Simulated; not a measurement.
**ThS under changes of volume**

One of the cells (23.389 Å³/atom); the others are scaled copies at fixed shape and fractional positions:

```
Th S
1.0
     0.00000    2.85982    2.85982
     2.85982    0.00000    2.85982
     2.85982    2.85982    0.00000
Th S
1 1
Direct
  0.00000 0.00000 0.00000
  0.50000 0.50000 0.50000
```

```yaml
Program: an electronic-structure code
Functional: HISS
Potentials_or_basis: built-in PAW
Cutoff: "420 eV (not typed: the program's choice for these potentials)"
k_mesh: 4 × 4 × 4
Occupations: methfessel-paxton, width 0.025 eV
Spin: spin-orbit coupling, no magnetisation
```

```csv
volume (Å³/atom),energy over the lowest point (meV/atom),pressure (GPa)
22.013,21.01,6.8
22.472,6.21,3.6
22.931,0.00,0.8
23.389,1.47,-1.8
23.848,9.89,-4.1
24.306,?,?
```

**Question.** What does the run at 24.306 Å³/atom give?

**Answer.** Energy over the lowest point 24.51 meV/atom; pressure -6.1 GPa.

Worked out: A Birch-Murnaghan fit of order 3 (a polynomial in V^(-2/3)) to the other rows has its minimum at 23.07 Å³/atom with B0 = V·E''(V) = 131 GPa and B' = 4.3. It gives 24.51 meV/atom at 24.306 Å³/atom, against the run's 24.51, and -dE/dV = -6.1 GPa, against -6.1.

Energies are extrapolated to zero smearing.

Caveats: all runs use coarse meshes; the magnetic or orbital state may not be the lowest; the PAW data sets come from PBE, with cores solved anew for the run's functional, which leaves a small shift of forces and pressure; the thresholds are loose for stress.

Cost: 6 timed runs behind this (HISS single point with spin-orbit coupling; inputs of 2 atoms) took 2.1 to 2.4 min of wall time each (median 2.2 min), on 2 threads of Arm Neoverse V1. Launch command: `dft run input.yaml --threads 2 --pin off --max-ram 5120MiB --backend cpu --events-out ev --progress --plain --runs-dir out`. The hosts were shared with other jobs. The program was a development build.
